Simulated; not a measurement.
Predict the output of the script below (the DFT code, driven from Python).

`eos.py`
```python
"""Equation of state of LaTe."""

import dft as az
import numpy as np

vectors0 = np.array([
    [0.0, 3.218, 3.218],
    [3.218, 0.0, 3.218],
    [3.218, 3.218, 0.0],
])
sites = [
    ("La", (0.0, 0.0, 0.0)),
    ("Te", (0.5, 0.5, 0.5)),
]


def build(cell):
    crystal = az.Crystal(lattice=az.Lattice.of(cell))
    for symbol, position in sites:
        crystal = crystal.atom(symbol, position)
    return crystal

# scale the volume, keep shape and fractions
volumes, energies, pressures = [], [], []
for scale in np.linspace(0.88, 1.12, 7):
    cell = vectors0 * scale ** (1 / 3)
    calc = (
        build(cell).calculation()
        .functional("PBE")
        .basis(420)
        .occupations("Marzari-Vanderbilt", width=0.15)
        .kpoints(6, 6, 6)
        .stress()
    )
    summary = calc.run().report
    volumes.append(abs(np.linalg.det(cell)) / len(sites))
    energies.append(summary["free_energy_ev"] / len(sites))
    pressures.append(np.trace(summary["stress_gpa"]) / 3)
    print(f"V = {volumes[-1]:8.4f} A^3/atom  F = {energies[-1]:.5f} eV/atom  P = {pressures[-1]:8.3f} GPa")

# third-order Birch-Murnaghan: a cubic in V^(-2/3)
x = np.array(volumes) ** (-2 / 3)
poly = np.polynomial.Polynomial.fit(x, energies, 3).convert()
roots = poly.deriv().roots()
x0 = min((r.real for r in roots if abs(r.imag) < 1e-9 and poly.deriv(2)(r.real) > 0), key=lambda r: abs(r - x.mean()))
v0 = x0 ** -1.5
b0 = 4 / 9 * poly.deriv(2)(x0) * v0 ** (-7 / 3) * 160.21766
b1 = 4 + 2 / 3 * x0 * poly.deriv(3)(x0) / poly.deriv(2)(x0)
print(f"V0 = {v0:.4f} A^3/atom, B0 = {b0:.1f} GPa, dB/dP = {b1:.2f}")
```

```console
$ python eos.py
V =  29.3252 A^3/atom  F = -6616.47337 eV/atom  P =   11.672 GPa
V =  30.6582 A^3/atom  F = -6616.55227 eV/atom  P =    7.450 GPa
V =  31.9911 A^3/atom  F = -6616.59964 eV/atom  P =    4.059 GPa
V =  33.3241 A^3/atom  F = -6616.62165 eV/atom  P =    1.332 GPa
V =  34.6570 A^3/atom  F = -6616.62327 eV/atom  P =   -0.863 GPa
V =  35.9900 A^3/atom  F = -6616.60848 eV/atom  P =   -2.628 GPa
V =  37.3230 A^3/atom  F = -6616.58051 eV/atom  P =   -4.044 GPa
V0 = 34.0996 A^3/atom, B0 = 55.0 GPa, dB/dP = 4.52
```

A third-order Birch-Murnaghan fit through the 7 points has its minimum at 34.10 Å³ an atom, 2.3 % above the typed cell, with a bulk modulus of 55 GPa and dB/dP = 4.5. From that minimum the energy rises by 151.4 meV an atom on the compressed side and 44.3 meV on the expanded side.

Notes:
- These settings explore the input space; cutoff and mesh may be short of convergence.
- The mesh is modest for a metal, so energies can be off by several to tens of meV an atom and pressures by half a GPa or more; differences at equal mesh fare better.
- Pressure is positive in compression.
- The structure is a deposited one; some such entries were measured under pressure or heat, so a shift against it needn't be the functional's error alone.

(Lines on the test bed's own set-up are left out of the output.)

Timing: 8 timed runs behind this (inputs of 2 atoms) needed 0.79 to 7 s of wall time each (median 0.86 s), on one thread (processor not recorded). The program was a development build.
